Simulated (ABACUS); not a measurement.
# TaF3 (Pm-3m) in ABACUS: reference runs

Reference runs on TaF3: the cell as given and a disturbed copy.

Everything below comes from runs of ABACUS 3.10.1. Logs are shortened: lines on timing, memory, paths and dates and some standing lists are left out, and cuts for length are marked.

### Step 1. Starting point

It takes space group Pm-3m (No. 221, cubic). The conventional cell has a = 3.901 Å, b = 3.901 Å, c = 3.901 Å, α = 90.00°, β = 90.00°, γ = 90.00°. Ta (site symmetry m-3m) has 6 F at 1.95 Å as nearest neighbours. F (site symmetry 4/mmm) has 2 Ta at 1.95 Å as nearest neighbours.

### Step 2. Single point, PBE

File INPUT:

```
INPUT_PARAMETERS
suffix              TaF3
calculation         scf
basis_type          pw
pseudo_dir          ./
symmetry            1
dft_functional      pbe
ecutwfc             84
pseudo_rcut         10
nspin               1
nbands              21
ks_solver           dav
smearing_method     fd
smearing_sigma      0.00367493
scf_thr             1e-08
scf_nmax            100
mixing_type         broyden
mixing_beta         0.7
cal_force           1
cal_stress          1
kpar                4
```

File STRU:

```
ATOMIC_SPECIES
Ta 180.9479 Ta.upf
F 18.9984 F.upf

LATTICE_CONSTANT
1.8897261246

LATTICE_VECTORS
3.9012000000 0.0000000000 0.0000000000
0.0000000000 3.9012000000 0.0000000000
0.0000000000 0.0000000000 3.9012000000

ATOMIC_POSITIONS
Direct

Ta
0.0
1
0.0000000000 0.0000000000 0.0000000000 1 1 1

F
0.0
3
0.0000000000 0.0000000000 0.5000000000 1 1 1
0.0000000000 0.5000000000 0.0000000000 1 1 1
0.5000000000 0.0000000000 0.0000000000 1 1 1
```

File KPT:

```
K_POINTS
0
Gamma
7 7 7 0 0 0
```

Potentials or basis: PseudoDojo NC SR 0.4.1 PBE standard, plane waves.

Run with:

```
> OMP_NUM_THREADS=1 mpirun -np 4 abacus > log
```

running log:

```text
ABACUS v3.10.1

               Atomic-orbital Based Ab-initio Computation at UStc

 ------------------------------------------------------------------------------------

 READING GENERAL INFORMATION
                           global_out_dir = OUT.TaF3/
                           global_in_card = INPUT
                               pseudo_dir = ./
                              orbital_dir =
                                    DSIZE = 4
                                    GSIZE = 1

 READING UNITCELL INFORMATION
                                    ntype = 2
                  lattice constant (Bohr) = 1.88973
              lattice constant (Angstrom) = 1

 READING ATOM TYPE 1
                               atom label = Ta
                      L=0, number of zeta = 1
                      L=1, number of zeta = 1
                      L=2, number of zeta = 1
             number of atom for this type = 1

 READING ATOM TYPE 2
                               atom label = F
                      L=0, number of zeta = 1
                      L=1, number of zeta = 1
                      L=2, number of zeta = 1
             number of atom for this type = 3

                        TOTAL ATOM NUMBER = 4
DIRECT COORDINATES
    atom                   x                   y                   z     mag                  vx                  vy                  vz
taud_Ta1            0.0000000000        0.0000000000        0.0000000000  0.0000        0.0000000000        0.0000000000        0.0000000000
taud_F1            0.0000000000        0.0000000000        0.5000000000  0.0000        0.0000000000        0.0000000000        0.0000000000
taud_F2            0.0000000000        0.5000000000        0.0000000000  0.0000        0.0000000000        0.0000000000        0.0000000000
taud_F3            0.5000000000        0.0000000000        0.0000000000  0.0000        0.0000000000        0.0000000000        0.0000000000

                          Volume (Bohr^3) = 400.674
                             Volume (A^3) = 59.3737

 Lattice vectors: (Cartesian coordinate: in unit of a_0)
              +3.9012                  +0                  +0
                   +0             +3.9012                  +0
                   +0                  +0             +3.9012
 Reciprocal vectors: (Cartesian coordinate: in unit of 2 pi/a_0)
            +0.256331                  -0                  +0
                   -0           +0.256331                  -0
                   +0                  -0           +0.256331
 The esolver type has been set to : ksdft_pw

                PAO radial cut off (Bohr) = 10

 Read in pseudopotential file is Ta.upf
                     pseudopotential type = NC
          exchange-correlation functional = PBE
                 nonlocal core correction = 1
                        valence electrons = 13
                                     lmax = 3
                           number of zeta = 4
                     number of projectors = 8
                           L of projector = 0
                           L of projector = 0
                           L of projector = 1
                           L of projector = 1
                           L of projector = 2
                           L of projector = 2
                           L of projector = 3
                           L of projector = 3
                PAO radial cut off (Bohr) = 10

 Read in pseudopotential file is F.upf
                     pseudopotential type = NC
          exchange-correlation functional = PBE
                 nonlocal core correction = 1
                        valence electrons = 7
                                     lmax = 2
                           number of zeta = 2
                     number of projectors = 5
                           L of projector = 0
                           L of projector = 0
                           L of projector = 1
                           L of projector = 1
                           L of projector = 2
     initial pseudo atomic orbital number = 22

 SETUP THE ELECTRONS NUMBER
            electron number of element Ta = 13
      total electron number of element Ta = 13
             electron number of element F = 7
       total electron number of element F = 21
            AUTOSET number of electrons:  = 34
                           occupied bands = 17
                                   NBANDS = 21
                                   NLOCAL = 36

%%%%%%%%%%%%%%%%%%%%%%%%%%%%%%%%%%%%%%%%%%%%%%%%%%%%%%%%%%%%%%%%%%%%%%%%%%%%%%%%%%%%%%%%%%%%%%%%%%%%%%%%%%
 Warning: the number of valence electrons in pseudopotential > 5 for Ta: [Xe] 4f14 5d3 6s2
 Pseudopotentials with additional electrons can yield (more) accurate outcomes, but may be less efficient.
 If you're confident that your chosen pseudopotential is appropriate, you can safely ignore this warning.
%%%%%%%%%%%%%%%%%%%%%%%%%%%%%%%%%%%%%%%%%%%%%%%%%%%%%%%%%%%%%%%%%%%%%%%%%%%%%%%%%%%%%%%%%%%%%%%%%%%%%%%%%%

 SETUP THE PLANE WAVE BASIS
 energy cutoff for charge/potential (unit:Ry) = 336
            fft grid for charge/potential = [ 45, 45, 45 ]
                        fft grid division = [ 1, 1, 1 ]
        big fft grid for charge/potential = [ 45, 45, 45 ]
                                     nbxx = 91125
                                     nrxx = 91125

 SETUP PLANE WAVES FOR CHARGE/POTENTIAL
                    number of plane waves = 41851
                         number of sticks = 1457

 PARALLEL PW FOR CHARGE/POTENTIAL
     PROC   COLUMNS(POT)             PW
        1           1457          41851
 --------------- sum -------------------
        1           1457          41851
                            number of |g| = 388
                                  max |g| = 30.3561
                                  min |g| = 0

----------- Double Check Mixing Parameters Begin ------------
mixing_type: broyden
mixing_beta: 0.7
mixing_gg0: 1
mixing_gg0_min: 0.1
mixing_ndim: 8
----------- Double Check Mixing Parameters End ------------

 LATTICE VECTORS: (CARTESIAN COORDINATE: IN UNIT OF A0)
              +3.9012                  +0                  +0
                   +0             +3.9012                  +0
                   +0                  +0             +3.9012
                       right hand lattice = 1
                                   NORM_A = 3.9012
                                   NORM_B = 3.9012
                                   NORM_C = 3.9012
                           ALPHA (DEGREE) = 90
                           BETA  (DEGREE) = 90
                           GAMMA (DEGREE) = 90

 The lattice vectors have been changed (STRU_SIMPLE.cif)

(for optimal symmetric configuration:)
                             BRAVAIS TYPE = 1
                     BRAVAIS LATTICE NAME = 01. Cubic P (simple)
                                    ibrav = 1
                                    IBRAV = 1
                                  BRAVAIS = SIMPLE CUBIC
                       LATTICE CONSTANT A = 3.9012
Original cell was already a primitive cell.
                        ROTATION MATRICES = 48
              PURE POINT GROUP OPERATIONS = 48
                   SPACE GROUP OPERATIONS = 48
                              POINT GROUP = O_h
               POINT GROUP IN SPACE GROUP = O_h

 SETUP K-POINTS
                                    nspin = 1
                   Input type of k points = Monkhorst-Pack(Gamma)
                                   nkstot = 343
                       right hand lattice = 1
(for reciprocal lattice: )
                             BRAVAIS TYPE = 1
                     BRAVAIS LATTICE NAME = 01. Cubic P (simple)
                                    ibrav = 1
                       right hand lattice = 1
(for k-lattice: )
                             BRAVAIS TYPE = 1
                     BRAVAIS LATTICE NAME = 01. Cubic P (simple)
                                    ibrav = 1
                       right hand lattice = 1
                        ROTATION MATRICES = 48
                               nkstot_ibz = 20
K-POINTS REDUCTION ACCORDING TO SYMMETRY
     IBZ    DIRECT_X    DIRECT_Y    DIRECT_Z  WEIGHT  ibz2bz
       1  0.00000000  0.00000000  0.00000000  0.0029       0
       2  0.14285714  0.00000000  0.00000000  0.0175       1
       3  0.28571429  0.00000000  0.00000000  0.0175       2
       4  0.42857143  0.00000000  0.00000000  0.0175       3
       5  0.14285714  0.14285714  0.00000000  0.0350       8
       6  0.28571429  0.14285714  0.00000000  0.0700       9
[... 12 lines left out ...]
      19  0.42857143  0.28571429  0.42857143  0.0700     122
      20  0.42857143  0.42857143  0.42857143  0.0233     171

                               nkstot now = 20
[... K-POINTS DIRECT COORDINATES: 20 rows ...]

           k-point number in this process = 5
       minimum distributed K point number = 5
[... stars of the k points ...]

[... K-POINTS CARTESIAN COORDINATES: 5 rows ...]

[... K-POINTS DIRECT COORDINATES: 5 rows ...]

 SETUP PLANE WAVES FOR WAVE FUNCTIONS
     energy cutoff for wavefunc (unit:Ry) = 84
              fft grid for wave functions = [ 45, 45, 45 ]
                    number of plane waves = 5887
                         number of sticks = 401

 PARALLEL PW FOR WAVE FUNCTIONS
     PROC   COLUMNS(POT)             PW
        1            401           5887
 --------------- sum -------------------
        1            401           5887

 SETUP NONLOCAL PSEUDOPOTENTIALS IN PLANE WAVE BASIS
 Ta non-local projectors:
 projector 1 L=0
 projector 2 L=0
 projector 3 L=1
 projector 4 L=1
 projector 5 L=2
 projector 6 L=2
 projector 7 L=3
 projector 8 L=3
 F non-local projectors:
 projector 1 L=0
 projector 2 L=0
 projector 3 L=1
 projector 4 L=1
 projector 5 L=2
      TOTAL NUMBER OF NONLOCAL PROJECTORS = 71

 Init Non-Local PseudoPotential table :
 Init Non-Local-Pseudopotential done.

                                     npwx = 5217

 Make real space PAO into reciprocal space.
       max mesh points in Pseudopotential = 1001
     dq(describe PAO in reciprocal space) = 0.01
                                    max q = 1104

 number of pseudo atomic orbitals for Ta is 4
WARNING: norm of atomic wavefunction # 3 of atomic type Ta is 0.999937, renormalized
WARNING: norm of atomic wavefunction # 4 of atomic type Ta is 0.999865, renormalized

 number of pseudo atomic orbitals for F is 2

 -------------------------------------------
 SELF-CONSISTENT
 -------------------------------------------
                                 init_chg = atomic

 PW ALGORITHM --------------- ION=   1  ELEC=   1--------------------------------

 Notice: Threshold on eigenvalues was too large.
 hsover_error=0.34 > DRHO=0.335244
 Origin diag ethr = 0.01
 New diag ethr = 0.000986011

 Density error is 0.331395606281
                          Error Threshold = 0.000986010719678
----------------------------------------------------------
     Energy           Rydberg                 eV
----------------------------------------------------------
 E_KohnSham     -278.1503081637      -3784.4290914819
 E_Harris       -271.8532705497      -3698.7534994118
 E_Fermi        0.6967502597         9.4797736144
----------------------------------------------------------
[... 87 lines left out ...]
 Density error is 6.57046208934e-10
                          Error Threshold = 5.36059027111e-11
----------------------------------------------------------
     Energy           Rydberg                 eV
----------------------------------------------------------
 E_KohnSham     -278.2755340025      -3786.1328764262
 E_KS(sigma->0) -278.2743204500      -3786.1163651980
 E_Harris       -278.2754361406      -3786.1315449467
 E_band         -27.3776036030       -372.4914065858
 E_one_elec     -157.0093459567      -2136.2217442643
 E_Hartree      93.7972264813        1276.1767367418
 E_xc           -63.1081864186       -858.6309257392
 E_Ewald        -151.9528010035      -2067.4239207081
 E_entropy(-TS) -0.0024271049        -0.0330224564
 E_descf        0.0000000000         0.0000000000
 E_exx          0.0000000000         0.0000000000
 E_Fermi        0.7512479862         10.2212532237
----------------------------------------------------------

 charge density convergence is achieved
 final etot is -3786.1328764 eV
 EFERMI = 10.221253224 eV

 STATE ENERGY(eV) AND OCCUPATIONS    NSPIN == 1
 1/5 kpoint (Cartesian) = 0.0000 0.0000 0.0000 (5185 pws)
       1       -60.0211     0.00583090
       2       -26.8439     0.00583090
       3       -26.8439     0.00583090
       4       -26.8439     0.00583090
       5       -18.8308     0.00583090
       6       -18.5231     0.00583090
[... 13 lines left out ...]
      20        9.72677     0.00583061
      21        12.8513    8.34869e-26
[... 76 lines left out ...]
       6       -18.4059      0.0699708
[... 13 lines left out ...]
      20        10.3354     0.00647071
      21        13.1492    2.58797e-27

------------------------------------------------------------------------------------------
 TOTAL-FORCE (eV/Angstrom)
------------------------------------------------------------------------------------------
                       Ta1         0.0000000000         0.0000000000         0.0000000000
                        F1         0.0000000000         0.0000000000         0.0000000000
                        F2         0.0000000000         0.0000000000         0.0000000000
                        F3         0.0000000000         0.0000000000         0.0000000000
------------------------------------------------------------------------------------------

----------------------------------------------------------------
 TOTAL-STRESS (KBAR)
----------------------------------------------------------------
       247.0557742542         0.0000000000         0.0000000000
        -0.0000000000       247.0557742542         0.0000000000
        -0.0000000000         0.0000000000       247.0557742542
----------------------------------------------------------------
 TOTAL-PRESSURE: 247.055774 KBAR

 --------------------------------------------
 !FINAL_ETOT_IS -3786.1328764262043478 eV
 --------------------------------------------
```

Run time: 7 s. Hardware: 4 MPI ranks of Intel Xeon Gold 6455B (Sapphire Rapids), shared host; peak memory 0.48 GiB.

What came out:

```
Free energy            : -3786.1329 eV
Pressure               : 24.7 GPa
Band gap on the k mesh : none (metal or under the smearing width)
```

Caveat: so large a pressure means that the cell lies far from this level's equilibrium, or that cutoff or potentials fall short.

### Step 3. Single point, PBE (atoms moved at random, drawn with an rms of 0.05 Å)

INPUT is that of step 2.

File STRU:

```
ATOMIC_SPECIES
Ta 180.9479 Ta.upf
F 18.9984 F.upf

LATTICE_CONSTANT
1.8897261246

LATTICE_VECTORS
3.9012000000 0.0000000000 0.0000000000
0.0000000000 3.9012000000 0.0000000000
0.0000000000 0.0000000000 3.9012000000

ATOMIC_POSITIONS
Direct

Ta
0.0
1
-0.0116000000 -0.0071340000 -0.0014790000 1 1 1

F
0.0
3
-0.0018470000 -0.0108360000 0.5063650000 1 1 1
-0.0039340000 0.5067450000 0.0090980000 1 1 1
0.4914150000 -0.0151710000 0.0077100000 1 1 1
```

KPT is that of step 2.

Potentials or basis: PseudoDojo NC SR 0.4.1 PBE standard, plane waves.

Run with:

```
> OMP_NUM_THREADS=1 mpirun -np 4 abacus > log
```

Run time: 54 s. Hardware: 4 MPI ranks of Intel Xeon Gold 6455B (Sapphire Rapids), shared host; peak memory 0.8 GiB.

Results (log left out):

- Free energy: -3786.0528 eV
- Pressure: 25.2 GPa
- Largest force: 2.227 eV/Å
- Band gap on the k mesh: none (metal or under the smearing width)

Forces on the atoms (eV/Å):
```
Ta   0.585  1.742  1.257
F   -0.111  0.067 -1.042
F   -0.089 -1.921 -0.112
F   -0.385  0.112 -0.103
```

Stress tensor (GPa, compression positive):
```
24.78 -0.06 -0.20
-0.06 25.81 -0.14
-0.20 -0.14 25.08
```

Levels at points of the mesh, in eV from the Fermi level:
| k point | band 13 | band 14 | band 15 | band 16 | band 17 | band 18 | band 19 | band 20 | band 21 |
| --- | --- | --- | --- | --- | --- | --- | --- | --- | --- |
| (0.00, 0.00, 0.00) | -9.31 | -9.29 | -9.29 | -9.29 | -1.21 | -1.20 | -1.19 | -0.51 | 2.63 |

The run has no spin-orbit coupling, so splittings on Ta are missing.
